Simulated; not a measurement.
## Gradients around a point defect in SiS2 with Ga replacing Si

Defect: Ga replacing Si, cell charge -1, 24 atoms; a supercell of SiS2 (space group I-42d) built from a COD entry, with all atoms left at the host's positions.

Space group P-4 (No. 81); a = 7.6650, c = 8.7180 Å.

```
site  Wyckoff  site symmetry       x       y       z
  Ga       1a           -4..  0.0000  0.0000  0.0000
 Si2       2g            2..  0.5000  0.0000  0.5000
 Si4       1c           -4..  0.5000  0.5000  0.0000
 Si5       4h              1  0.2500  0.2500  0.2500
  S9       4h              1  0.2386  0.0114  0.1250
 S10       4h              1  0.7386  0.0114  0.6250
 S11       4h              1  0.2386  0.5114  0.6250
 S12       4h              1  0.7386  0.5114  0.1250
```

One atom of each set is listed; the run and its k-mesh use a cell of 24 atoms with edges of 8.72, 7.67, 11.61 Å.

The numbers come from a DFT calculation (PBE, plane waves and PAW, scalar-relativistic, 420 eV cutoff, Γ-centred 3×3×3 k-points, Fermi–Dirac smearing 0.01 eV, cell charge -1).

C_Q = eQV_zz/h, which is 24.18 MHz for Q = 1 b and V_zz = 10²¹ V/m²; η = (V_xx − V_yy)/V_zz.

Moments used: Q(69Ga) = 171.0 mb; Q(33S) = -69.40 mb. A dash for C_Q marks nuclei without such a moment.

The last gradient column comes from a run on the pure host: its own cell of 6 atoms at the same lattice, PBE, 9×9×9 k-points, atoms as given. Small differences can come from the two k-meshes. The host run has forces up to 0.2 eV/Å, so its positions are off equilibrium and its gradients hang on them. Its pressure is 3 GPa.

(1) List the sites by distance from the defect with their parameters.

Results:

(1) The run is not spin-polarised.

```json
{"site": "Ga", "atoms alike": "1", "distance (Å)": "0.00", "to the next image (Å)": "7.67", "V_zz (10²¹ V/m²)": "1.90", "η": "0.00", "C_Q (MHz)": "7.84", "V_zz (η) in the pure host": "Si 0.68 (0.00)"}
{"site": "S9", "atoms alike": "4", "distance (Å)": "2.13", "to the next image (Å)": "5.94", "V_zz (10²¹ V/m²)": "12.67", "η": "0.85", "C_Q (MHz)": "-21.3", "V_zz (η) in the pure host": "-13.58 (0.83)"}
{"site": "Si5", "atoms alike": "4", "distance (Å)": "3.48", "to the next image (Å)": "6.44", "V_zz (10²¹ V/m²)": "-1.09", "η": "0.68", "C_Q (MHz)": "–", "V_zz (η) in the pure host": "0.68 (0.00)"}
{"site": "S10", "atoms alike": "4", "distance (Å)": "3.84", "to the next image (Å)": "5.81", "V_zz (10²¹ V/m²)": "-13.52", "η": "0.80", "C_Q (MHz)": "22.7", "V_zz (η) in the pure host": "-13.58 (0.83)"}
{"site": "S12", "atoms alike": "4", "distance (Å)": "4.38", "to the next image (Å)": "4.54", "V_zz (10²¹ V/m²)": "-13.57", "η": "0.84", "C_Q (MHz)": "22.8", "V_zz (η) in the pure host": "-13.58 (0.83)"}
{"site": "S11", "atoms alike": "4", "distance (Å)": "5.30", "to the next image (Å)": "5.42", "V_zz (10²¹ V/m²)": "-13.63", "η": "0.86", "C_Q (MHz)": "22.9", "V_zz (η) in the pure host": "-13.58 (0.83)"}
{"site": "Si4", "atoms alike": "1", "distance (Å)": "5.42", "to the next image (Å)": "5.42", "V_zz (10²¹ V/m²)": "0.66", "η": "0.00", "C_Q (MHz)": "–", "V_zz (η) in the pure host": "0.68 (0.00)"}
{"site": "Si2", "atoms alike": "2", "distance (Å)": "5.80", "to the next image (Å)": "5.80", "V_zz (10²¹ V/m²)": "0.68", "η": "0.16", "C_Q (MHz)": "–", "V_zz (η) in the pure host": "0.68 (0.00)"}
```

Against the pure host, among the host's own atoms, the gradient tensor moves most on S9 at 2.13 Å, by 5.77 along its most changed direction (V_zz from -13.58 to 12.67, now along another axis); on Si2, the farthest listed (5.80 Å), it moves by 0.06. On S9 and Si5 the largest value lies along another axis than in the host, so the two V_zz can't be compared directly.

The impurity has 4 S at 2.13 Å.

The defect repeats with the cell of 24 atoms, so it feels its images. S12, S11, Si4 and Si2 lie about as near to a second image as to the first, so V_zz and η there (zeros too) aren't those beside a lone defect. A uniform background compensates the cell's charge. The neighbours have not yet relaxed around the defect (largest force 2.4 eV/Å), and relaxing can change the values around it severalfold. Where η is near 1 the sign of V_zz means little.

The run took 57 s of wall time (57 s of CPU time) and 0.81 GiB at its peak, on 1 thread of Arm Neoverse V1 (aarch64; 8 cores open to the job, memory cap 2.5 GiB, no GPU), a shared host with a load of 0.4 a core.
